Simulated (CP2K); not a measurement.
Crystal: TiAs.

```
As Ti
1.0
     3.68019    0.00000    0.00000
    -1.84009    3.18714    0.00000
     0.00000    0.00000    6.02367
As Ti
2 2
Direct
  0.33333 0.66667 0.25000
  0.66667 0.33333 0.75000
  0.00000 0.00000 0.00000
  0.00000 0.00000 0.50000
```

The cell is a database's computed one.

Program: CP2K 2026.2. Alike in all runs: task band structure; no spin polarisation; cell as given; k mesh 8 × 8 × 5.

Question: Order these runs on this cell by their pressure, lowest first.
A. level r2SCAN; potentials or basis POTENTIAL_UZH As GTH-SCAN-q5, Ti GTH-SCAN-q12; TZVP-MOLOPT-SCAN-GTH basis; smearing fermi-dirac 0.01 eV; points a segment of the path (NPOINTS) 10; bands added on the path 4; MPI ranks 3; CUTOFF of the grids 675 Ry
B. level TASK; potentials or basis POTENTIAL_UZH As GTH-SCAN-q5, Ti GTH-SCAN-q12; TZVP-MOLOPT-SCAN-GTH basis; smearing fermi-dirac 0.0259 eV; points a segment of the path (NPOINTS) 10; bands added on the path 6; MPI ranks 3; CUTOFF of the grids 675 Ry
C. level LDA; potentials or basis GTH_POTENTIALS As GTH-PADE-q5, Ti GTH-PADE-q12; TZVP-MOLOPT-PBE-GTH basis; smearing fermi-dirac 0.1 eV; points a segment of the path (NPOINTS) 8; bands added on the path 2; CUTOFF of the grids 450 Ry

Answer: C (-6.3 GPa), A (-0.7 GPa), B (4.4 GPa).

Caveats: the basis of atomic orbitals isn't converged, which shifts pressures, moduli and gaps; the potentials were made for another functional, which shifts forces and pressure (some runs).

Not every run made on this cell is shown here.

Wall-clock times with 4 atoms in the input: LDA band structure, 58 s on one thread of Arm Neoverse V2; r2SCAN band structure, 1.8 min on 3 MPI ranks of Arm Neoverse V1; TASK band structure, 2.1 min on 3 MPI ranks of Arm Neoverse V1. Launch command of the longest: `OMP_NUM_THREADS=1 mpirun -n 3 cp2k.psmp -i tias_bands.inp -o tias_bands.out`. This isn't a like-for-like benchmark. The hosts were shared, so the times are rough.
